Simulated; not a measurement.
# GaN: from supercell energies to defect levels (C on the N site)

Theory: DFT PBEsol, scalar-relativistic, plane waves, PAW. (420 eV cutoff, 2×2×2 k-mesh, shifted by half a step, Gaussian smearing of 0.01 eV, collinear spin in charge 0 alone)

Host crystal, relaxed:

```
Ga N
1.0
     3.18281    0.00000    0.00000
    -1.59141    2.75640    0.00000
     0.00000    0.00000    5.18521
Ga N
2 2
Direct
  0.66667 0.33333 0.49918
  0.33333 0.66667 0.99918
  0.66667 0.33333 0.87582
  0.33333 0.66667 0.37582
```

The C on the N site was set at (0.667, 0.333, 0.876) of the host cell, in a supercell of 36 sites (409 Å³), relaxed at fixed cell in each charge q, from a start with the atoms near it displaced at random. The host's Kohn–Sham gap is 1.88 eV and its static dielectric constant 10.5 (mean). For each charge: the supercell's free energy over the neutral one with q electrons exchanged at the valence band top, F(q) − F(0) + qE_v; the image-charge term; and the term that aligns the potential far from the defect with the host's.

```json
{"q": "0", "F(q) − F(0) + qE_v (eV)": "0.000", "image charge (eV)": "0.000", "alignment (eV)": "0.000"}
{"q": "-1", "F(q) − F(0) + qE_v (eV)": "0.185", "image charge (eV)": "0.264", "alignment (eV)": "-0.023"}
```

**Question.** Add the terms and find the levels between neighbouring charges, ε(q/q′) = [A(q′) − A(q)]/(q − q′), with and without the two corrections.

**Answer.** A(q): 0.000 eV for 0, 0.426 eV for -1.
| level | corrected (eV over E_v) | uncorrected (eV) |
| --- | --- | --- |
| (0/-1) | 0.43 | 0.18 |

As a check, a point charge in a simple cubic cell of this volume has q²αe²/(2εL) = 0.263 q² eV (e² = 14.40 eV Å, α = 2.837, L = 7.43 Å); the shape of the real cell and the anisotropy of ε can change it somewhat. The term grows as q², so it pushes donor levels down and acceptor levels up. The program doubts the alignment for q = -1, so levels beside it are uncertain by about that term.

**Question.** Which of these charges is lowest with the Fermi level at the valence band top, at mid-gap and at the conduction band bottom?

**Answer.** The line A(q) + qE_F that lies lowest gives the charge: 0 at E_F = 0.00 eV, -1 at E_F = 0.94 eV, -1 at E_F = 1.88 eV. In charge 0 the cell has partly filled levels, from a carrier spread over the host's bands, a defect level that the small cell broadens into a band, or a degenerate defect level, so the levels beside it are doubtful. Charges beyond those computed could lie lower near the band edges.

**Question.** The neutral defect forms at 3.71 eV with atoms taken from and returned to the elements. What are the formation energies at those three Fermi levels, and what share of sites would hold the defect at 1200 K with E_F at mid-gap, if the host still stood at that temperature?

**Answer.** E_f = E_f(0) + A(q) + qE_F = 3.71, 3.20, 2.27 eV. In the dilute limit the share is exp(−E_f/k_BT) = exp(−3.203/0.1034) = 3.5×10⁻¹⁴, leaving out degeneracy and vibrational entropy. Both elements stand at their elemental potentials, a limit that the host or competing compounds often put out of reach. The small cell and the narrow Kohn–Sham gap leave errors of tenths of an eV or more, which change the share by orders of magnitude.

Cost: 3 runs of about 40 core-minutes in all, on AMD EPYC (Zen 3) (shared hosts).